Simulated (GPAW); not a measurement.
Runs of GPAW 26.7.0 on MnO. Symmetry: Fm-3m, No. 225, cubic system. The conventional cell has a = 4.448 Å, b = 4.448 Å, c = 4.448 Å, α = 90.00°, β = 90.00°, γ = 90.00°. Mn (site symmetry m-3m) has 6 O at 2.22 Å as nearest neighbours. O (site symmetry m-3m) is surrounded by 6 Mn at 2.22 Å. The cell is a database's computed one.

| level | gap on the mesh (eV) | pressure (GPa) | moment (μB) | relaxed volume (Å³/atom) |
| --- | --- | --- | --- | --- |
| PBEsol | none | -0.1 | (b) | 10.47 |
| PBEsol+D4 | none | -0.1 | (c) | (a) |
| PBEsol+D3(BJ) | none | -0.2 | 4.55 | 10.28 |
| PBEsol+D3(BJ)+ATM | none | 0.2 | 4.56 | 10.29 |
| PBEsol+D3 | none | 0.1 | 4.56 | 10.31 |

Alike in all rows: task relaxation of cell and atoms; potentials or basis PAW data sets generated in the run's folder for this functional, pw; spin collinear, ferromagnetic start; cell relaxed; k mesh 9 × 9 × 9; cutoff (eV) 800; smearing fermi-dirac 0.05 eV.

Question: Fill in the values left out.

Answer: (a) 10.44; (b) 4.60; (c) 4.59.

Caveats: each step starts from the last one's moments, so a moment once lost doesn't come back; the real-space grid changes only in steps as the cell moves; a cell with one magnetic atom can't hold antiferromagnetic order, which such compounds often take; semilocal functionals often make such compounds metallic where correlation or magnetic order opens a gap, which also shifts bond lengths; pairwise dispersion overbinds metals, which lowers pressure and volume (some runs).

A gap of «none» marks a metal or a gap under the smearing width.

Cost: 5 timed runs behind this (inputs of 2 atoms) needed 2.7 to 14 min of wall time each (median 5.1 min), on one thread of Arm Neoverse V1. Among them: PBEsol cell relaxation, 2.7 min; PBEsol+D3(BJ) cell relaxation, 5.1 min; PBEsol+D3 cell relaxation, 5.5 min; PBEsol+D4 cell relaxation, 14 min. The times give a sense of scale, and aren't a controlled comparison. The hosts were shared with other jobs, which can slow a run.
